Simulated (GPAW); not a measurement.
# CoSi2 (Fm-3m) in GPAW: notebook

The runs below take CoSi2 through gruneisen, equation of state, with PBE, r2SCAN.

Program: GPAW 26.7.0. These are calculated values, not measurements. Logs are shortened: lines on timing, memory, paths and dates and some standing lists are left out, and cuts for length are marked. The log counts tension as positive stress, the text compression.

### Step 1. Starting point

It takes space group Fm-3m (No. 225, cubic). The conventional cell has a = 5.356 Å, b = 5.356 Å, c = 5.356 Å, α = 90.00°, β = 90.00°, γ = 90.00°. Around Co (site symmetry m-3m) lie 8 Si at 2.32 Å. Si (site symmetry -43m) is surrounded by 4 Co at 2.32 Å.

### Step 2. Gruneisen, PBE, collinear spin, ferromagnetic start

run.py

```python
import json
import numpy as np
from ase import Atoms
from ase.constraints import FixSymmetry
from ase.filters import FrechetCellFilter
from ase.io import read, write
from ase.optimize import BFGS
from phonopy import Phonopy
from phonopy.structure.atoms import PhonopyAtoms
from gpaw import GPAW, PW

atoms = read('POSCAR')
atoms.set_initial_magnetic_moments([2.0, 0.0, 0.0])

calc = GPAW(mode=PW(600),
            xc='PBE',
            kpts={'size': (9, 9, 9), 'gamma': True},
            occupations={'name': 'fermi-dirac', 'width': 0.05},
            nbands=20,
            convergence={'density': 1e-06, 'eigenstates': 1e-09},
            maxiter=150,
            txt='gpaw.txt')
atoms.calc = calc
atoms.set_constraint(FixSymmetry(atoms))
BFGS(FrechetCellFilter(atoms), trajectory='relax.traj', logfile='-').run(fmax=0.005, steps=40)
atoms.set_constraint()
energy = atoms.get_potential_energy()
forces = atoms.get_forces()
stress = atoms.get_stress()
calc.write('gs.gpw')
write('result.traj', atoms)
print('Cell:', atoms.cell.cellpar().round(4))
print(atoms.get_scaled_positions().round(5))

def force_constants(scale):
    unit = PhonopyAtoms(symbols=atoms.get_chemical_symbols(), cell=atoms.cell[:] * scale**(1 / 3),
                        scaled_positions=atoms.get_scaled_positions(),
                        magnetic_moments=atoms.get_initial_magnetic_moments())
    ph = Phonopy(unit, supercell_matrix=np.diag([1, 1, 1]), primitive_matrix=np.eye(3), symprec=1e-4)
    ph.generate_displacements(distance=0.03)
    forces = []
    for i, sc in enumerate(ph.supercells_with_displacements):
        a = Atoms(sc.symbols, cell=sc.cell, scaled_positions=sc.scaled_positions, pbc=True,
                  magmoms=sc.magnetic_moments)
        c = GPAW(mode=PW(510),
                 xc='PBE',
                 kpts={'size': (9, 9, 9), 'gamma': True},
                 occupations={'name': 'fermi-dirac', 'width': 0.05},
                 nbands=20,
                 convergence={'density': 1e-06, 'eigenstates': 1e-09},
                 maxiter=150,
                 txt=f'disp-{scale:.3f}-{i:02d}.txt')
        a.calc = c
        f = a.get_forces()
        forces.append(f - f.mean(axis=0))
        print(f'displacement {i}: drift', f.mean(axis=0).round(5), flush=True)
    ph.forces = forces
    ph.produce_force_constants()
    ph.symmetrize_force_constants()
    return ph

qpoints = [[0.0, 0.0, 0.0]]
results = {}
for scale in [0.99, 1.0, 1.01]:
    ph = force_constants(scale)
    ph.run_qpoints(qpoints)
    nu = ph.qpoints.frequencies * 33.35641  # THz to cm^-1
    results[f'{scale:.3f}'] = nu.tolist()
    for qp, f in zip(qpoints, nu):
        print(scale, np.round(qp, 4), f.round(2))

lo, mid, hi = (np.array(results[x]) for x in ('0.990', '1.000', '1.010'))
gamma = np.where(abs(mid) > 5, -(hi - lo) / (np.log(1.01 / 0.99) * np.where(abs(mid) > 5, mid, 1)), 0)
results['gamma'] = gamma.tolist()
print('Mode Grueneisen parameters:')
print(gamma.round(3))
json.dump(results, open('phonons.json', 'w'))
```

POSCAR

```
CoSi2
1.0
    0.0000000000      2.6780000000      2.6780000000
    2.6780000000      0.0000000000      2.6780000000
    2.6780000000      2.6780000000      0.0000000000
Co Si
1 2
Direct
    0.0000000000      0.0000000000      0.0000000000
    0.7500000000      0.7500000000      0.7500000000
    0.2500000000      0.2500000000      0.2500000000
```

Potentials or basis: GPAW PAW data sets (gpaw-data 1.2.1), pw.

Command:

```sh
$ OMP_NUM_THREADS=1 python run.py
```

gpaw.txt:

```text
__  _  _
 | _ |_)|_||  |
 |__||  | ||/\| - 26.7.0

Input parameters:
  mode=PW(ecut=600.0),
  convergence={'density': 1e-06, 'eigenstates': 1e-09},
  kpts=MonkhorstPack(size=(9, 9, 9), gamma=True),
  maxiter=150,
  nbands=20,
  occupations=Occupations(name='fermi-dirac', width=0.05),
  xc=XC(name='PBE')

Diagonalizing LCAO Hamiltonian
Converting LCAO to pw mode

                    Si

           Si

       Co

Atoms  # Å, Bohr magnetons
|   | symbol |        x |        y |        z |    initial magnetic moments |
|---|--------|----------|----------|----------|-----------------------------|
| 0 |     Co | 0.000000 | 0.000000 | 0.000000 | ( 0.0000,  0.0000,  2.0000) |
| 1 |     Si | 4.017000 | 4.017000 | 4.017000 | ( 0.0000,  0.0000,  0.0000) |
| 2 |     Si | 1.339000 | 1.339000 | 1.339000 | ( 0.0000,  0.0000,  0.0000) |

Unit cell  # Å
| periodic |        x |        y |        z |  lengths |    angles |
|----------|----------|----------|----------|----------|-----------|
|      yes | 0.000000 | 2.678000 | 2.678000 | 3.787264 | 60.000000 |
|      yes | 2.678000 | 0.000000 | 2.678000 | 3.787264 | 60.000000 |
|      yes | 2.678000 | 2.678000 | 0.000000 | 3.787264 | 60.000000 |

Number of symmetries: 48
Symmetry operations  # r_c * U_cc + t_c -> r_c
|    | kind |            matrix            |
|----|------|------------------------------|
|  0 |  σ   |  1, 0, 0,  1, 0,-1,  1,-1, 0 |
|  1 |  C2  |  1, 0, 0,  1,-1, 0,  1, 0,-1 |
|  2 |  E   |  1, 0, 0,  0, 1, 0,  0, 0, 1 |
|  3 |  σ   |  1, 0, 0,  0, 0, 1,  0, 1, 0 |
|  4 |  C4  |  1, 0,-1,  1, 0, 0,  1,-1, 0 |
|  5 |  S6  |  1, 0,-1,  1,-1, 0,  1, 0, 0 |
|  6 |  σ   |  1, 0,-1,  0, 1,-1,  0, 0,-1 |
|  7 |  C3  |  1, 0,-1,  0, 0,-1,  0, 1,-1 |
|  8 |  S6  |  1,-1, 0,  1, 0, 0,  1, 0,-1 |
[... 246 lines left out ...]
Forces  # eV/Ang
|        x |        y |        z |
|----------|----------|----------|
|  0.00000 | -0.00000 | -0.00000 |  # Co   0
| -0.00000 | -0.00000 |  0.00000 |  # Si   1
|  0.00000 |  0.00000 |  0.00000 |  # Si   2

Interpolating wave functions to new cell

                    Si

           Si

       Co

Atoms  # Å, Bohr magnetons
|   | symbol |        x |        y |        z |    initial magnetic moments |
|---|--------|----------|----------|----------|-----------------------------|
| 0 |     Co | 0.000000 | 0.000000 | 0.000000 | ( 0.0000,  0.0000,  0.0000) |
| 1 |     Si | 4.019073 | 4.019073 | 4.019073 | ( 0.0000,  0.0000,  0.0000) |
| 2 |     Si | 1.339691 | 1.339691 | 1.339691 | ( 0.0000,  0.0000,  0.0000) |

Unit cell  # Å
| periodic |         x |         y |         z |  lengths |    angles |
|----------|-----------|-----------|-----------|----------|-----------|
[... 255 lines left out ...]
| -0.006668 |  0.000000 | -0.000000 |
|  0.000000 | -0.006668 |  0.000000 |
| -0.000000 |  0.000000 | -0.006668 |

Forces  # eV/Ang
|       x |        y |       z |
|---------|----------|---------|
| 0.00000 |  0.00000 | 0.00000 |  # Co   0
| 0.00000 |  0.00000 | 0.00000 |  # Si   1
| 0.00000 | -0.00000 | 0.00000 |  # Si   2

Interpolating wave functions to new cell

                    Si

           Si

       Co

Atoms  # Å, Bohr magnetons
|   | symbol |        x |        y |        z |    initial magnetic moments |
|---|--------|----------|----------|----------|-----------------------------|
| 0 |     Co | 0.000000 | 0.000000 | 0.000000 | ( 0.0000,  0.0000,  0.0000) |
| 1 |     Si | 4.026846 | 4.026846 | 4.026846 | ( 0.0000,  0.0000,  0.0000) |
| 2 |     Si | 1.342282 | 1.342282 | 1.342282 | ( 0.0000,  0.0000,  0.0000) |

Unit cell  # Å
| periodic |        x |        y |         z |  lengths |    angles |
|----------|----------|----------|-----------|----------|-----------|
|      yes | 0.000000 | 2.684564 |  2.684564 | 3.796547 | 60.000000 |
|      yes | 2.684564 | 0.000000 |  2.684564 | 3.796547 | 60.000000 |
|      yes | 2.684564 | 2.684564 | -0.000000 | 3.796547 | 60.000000 |

Number of symmetries: 48
Symmetry operations  # r_c * U_cc + t_c -> r_c
|    | kind |            matrix            |
|----|------|------------------------------|
|  0 |  σ   |  1, 0, 0,  1, 0,-1,  1,-1, 0 |
|  1 |  C2  |  1, 0, 0,  1,-1, 0,  1, 0,-1 |
|  2 |  E   |  1, 0, 0,  0, 1, 0,  0, 0, 1 |
|  3 |  σ   |  1, 0, 0,  0, 0, 1,  0, 1, 0 |
|  4 |  C4  |  1, 0,-1,  1, 0, 0,  1,-1, 0 |
|  5 |  S6  |  1, 0,-1,  1,-1, 0,  1, 0, 0 |
|  6 |  σ   |  1, 0,-1,  0, 1,-1,  0, 0,-1 |
|  7 |  C3  |  1, 0,-1,  0, 0,-1,  0, 1,-1 |
|  8 |  S6  |  1,-1, 0,  1, 0, 0,  1, 0,-1 |
[... 171 lines left out ...]
SCF iterations
|iter     | |      energy | eigst |  dens |  magmom |
|---------|-|-------------|-------|-------|---------|
|iter:   1| |  -20.439581 | -2.29 |       |  +0.0000|
|iter:   2| |  -20.437626 | -4.40 | -2.19 |  +0.0000|
|iter:   3| |  -20.436753c| -4.38 | -2.39 |  +0.0000|
|iter:   4| |  -20.436737c| -6.12 | -2.79 |  +0.0000|
|iter:   5| |  -20.436715c| -5.25 | -2.88 |  +0.0000|
|iter:   6| |  -20.436718c| -5.79 | -3.37 |  +0.0000|
|iter:   7| |  -20.436719c| -7.21 | -4.05 |  +0.0000|
|iter:   8| |  -20.436719c| -8.38 | -4.58 |  +0.0000|
|iter:   9| |  -20.436719c| -9.61c| -5.26 |  +0.0000|
|iter:  10| |  -20.436719c|-10.05c| -5.79 |  +0.0000|
|iter:  11| |  -20.436719c|-10.84c| -6.38c|  +0.0000|

Converged in 11 steps
Energy contributions relative to reference atoms: (reference = -53675.398406)

Energy contributions:
  Kinetic:          18.877654
  Coulomb:         -13.623258
  Zero:             -0.048536
  External:          0.000000
  Xc:              -25.637534
  Entropy:          -0.010091
  Spinorbit:         0.000000
  ----------------------------
  Free energy:     -20.441765
  Extrapolated:    -20.436719

dipole moment: (-14.507384, -14.507384, -14.507384)  # |e|*Ang

Total magnetic moment: (0.000000, 0.000000, 0.000000)

Local magnetic moments
|        x |        y |         z |
|----------|----------|-----------|
| 0.000000 | 0.000000 | -0.000000 |  # Co   0
| 0.000000 | 0.000000 | -0.000000 |  # Si   1
| 0.000000 | 0.000000 | -0.000000 |  # Si   2

Fermi level: 9.536
Eigenvalues  # (at kpt = [0.000, 0.000, 0.000])
| band index |      eig [eV] | occ [0-1] |      eig [eV] | occ [0-1] |
|------------|---------------|-----------|---------------|-----------|
|          0 |        -3.534 |     1.000 |        -3.534 |     1.000 |
|          1 |         5.522 |     1.000 |         5.522 |     1.000 |
|          2 |         5.522 |     1.000 |         5.522 |     1.000 |
|          3 |         5.522 |     1.000 |         5.522 |     1.000 |
|          4 |         7.686 |     1.000 |         7.686 |     1.000 |
|          5 |         7.686 |     1.000 |         7.686 |     1.000 |
|          6 |        10.249 |     0.000 |        10.249 |     0.000 |
|          7 |        12.977 |     0.000 |        12.977 |     0.000 |
|          8 |        12.977 |     0.000 |        12.977 |     0.000 |
[... 18 lines left out ...]
Forces  # eV/Ang
|        x |        y |        z |
|----------|----------|----------|
|  0.00000 | -0.00000 |  0.00000 |  # Co   0
|  0.00000 |  0.00000 | -0.00000 |  # Si   1
| -0.00000 | -0.00000 | -0.00000 |  # Si   2

# Writing to gs.gpw (mode='')
```

Wall time 15 min (1 thread of Arm Neoverse V1, shared host); peak memory 0.81 GiB.

Results:

* Free energy: -20.4418 eV
* Relaxed volume: 12.90 Å³/atom
* Relaxed cell: a = 3.797 Å, b = 3.797 Å, c = 3.797 Å, α = 60.00°, β = 60.00°, γ = 60.00°
* Space group after relaxing (to 0.05 Å): Fm-3m (No. 225)
* Pressure after relaxing: 0.0 GPa
* Band gap on the k mesh: none (metal or under the smearing width)
* Net moment: 0.00 μB per cell
* Highest phonon frequency at Γ: 334 cm⁻¹

Final structure:
```cif
data_structure
_symmetry_space_group_name_H-M 'P 1'
_symmetry_Int_Tables_number 1
_cell_length_a 3.7965
_cell_length_b 3.7965
_cell_length_c 3.7965
_cell_angle_alpha 60.000
_cell_angle_beta 60.000
_cell_angle_gamma 60.000
_cell_volume 38.69
loop_
_atom_site_label
_atom_site_type_symbol
_atom_site_fract_x
_atom_site_fract_y
_atom_site_fract_z
_atom_site_occupancy
Co1 Co 0.00000 0.00000 0.00000 1
Si1 Si 0.75000 0.75000 0.75000 1
Si2 Si 0.25000 0.25000 0.25000 1
```

Levels at points of the mesh, in eV from the Fermi level:
Spin up:
```csv
k point,band 7,band 8,band 9,band 10,band 11,band 12
"(0.00, 0.00, 0.00)",0.71,3.44,3.44,3.44,3.45,3.45
```
Spin down:
| k point | band 5 | band 6 | band 7 | band 8 | band 9 | band 10 | band 11 | band 12 | band 13 | band 14 |
| --- | --- | --- | --- | --- | --- | --- | --- | --- | --- | --- |
| (0.00, 0.00, 0.00) | -1.85 | -1.85 | 0.71 | 3.44 | 3.44 | 3.44 | 3.45 | 3.45 | 3.45 | 5.67 |

Phonon frequencies in cm⁻¹ (negative: imaginary):
```csv
q point,frequencies
"(0.000, 0.000, 0.000)",0 0 0 332 332 332 334 334 334
```

Mode Grüneisen parameters of phonons at Γ, in order of frequency: 1.90, 1.90, 1.90, 2.03, 2.03, 2.03

Caveat: the cutoff is short for stress and forces, so pressures can be off by a GPa or more; the density grid can change from cell to cell, which puts small steps into energies and stress; the starting moments collapsed, and a magnetic state may lie lower.

### Step 3. Equation of state, r2SCAN, collinear spin, ferromagnetic start

run.py

```python
from ase import Atoms
from ase.eos import EquationOfState
from ase.io import Trajectory
from ase.units import GPa
from gpaw import GPAW, PW

atoms = Atoms(['Co', 'Si', 'Si'],
              cell=[[0.0, 2.678, 2.678],
                    [2.678, 0.0, 2.678],
                    [2.678, 2.678, 0.0]],
              scaled_positions=[[0.0, 0.0, 0.0],
                                [0.75, 0.75, 0.75],
                                [0.25, 0.25, 0.25]],
              pbc=True)
atoms.set_initial_magnetic_moments([2.0, 0.0, 0.0])

traj = Trajectory('eos.traj', 'w')
volumes, energies = [], []
for x in [0.94, 0.96, 0.98, 1.0, 1.02, 1.04, 1.06]:
    a = atoms.copy()
    a.set_cell(atoms.cell * x**(1 / 3), scale_atoms=True)
    calc = GPAW(mode=PW(600),
                xc='MGGA_X_R2SCAN+MGGA_C_R2SCAN',
                kpts={'size': (9, 9, 9), 'gamma': True},
                occupations={'name': 'fermi-dirac', 'width': 0.05},
                nbands=20,
                convergence={'density': 1e-05, 'energy': 1e-05},
                maxiter=150,
                txt=f'eos-{x:.2f}.txt')
    a.calc = calc
    energies.append(a.get_potential_energy(force_consistent=True))
    volumes.append(a.get_volume())
    p = -a.get_stress()[:3].mean() / GPa
    calc.write(f'eos-{x:.2f}.gpw')
    traj.write(a)
    print(f'{x:.2f} {volumes[-1]:10.4f} A^3 {energies[-1]:14.6f} eV {p:9.3f} GPa', flush=True)

v0, e0, B = EquationOfState(volumes, energies, eos='birchmurnaghan').fit()
print(f'V0 = {v0:.4f} A^3, E0 = {e0:.6f} eV, B0 = {B / GPa:.2f} GPa')
```

Potentials or basis: GPAW PAW data sets (gpaw-data 1.2.1), pw.

Command:

```sh
$ OMP_NUM_THREADS=1 python run.py
```

Run time: 17 min. Hardware: 1 thread of Arm Neoverse V2, shared host; peak memory 0.84 GiB.

The run converged. Its results:

* Equilibrium volume: 12.64 Å³/atom (rough: see the caveat)
* Bulk modulus: 196 GPa (rough)

Energy against volume, from the lowest point:
```
volume (Å³/atom)  energy (meV/atom)
          12.036              18.80
          12.292               5.71
          12.548               0.00
          12.804               0.91
          13.060               7.69
          13.316              19.78
          13.572              36.53
```

Caveat: the PAW data sets were made with another functional, which shifts forces and pressure a little.
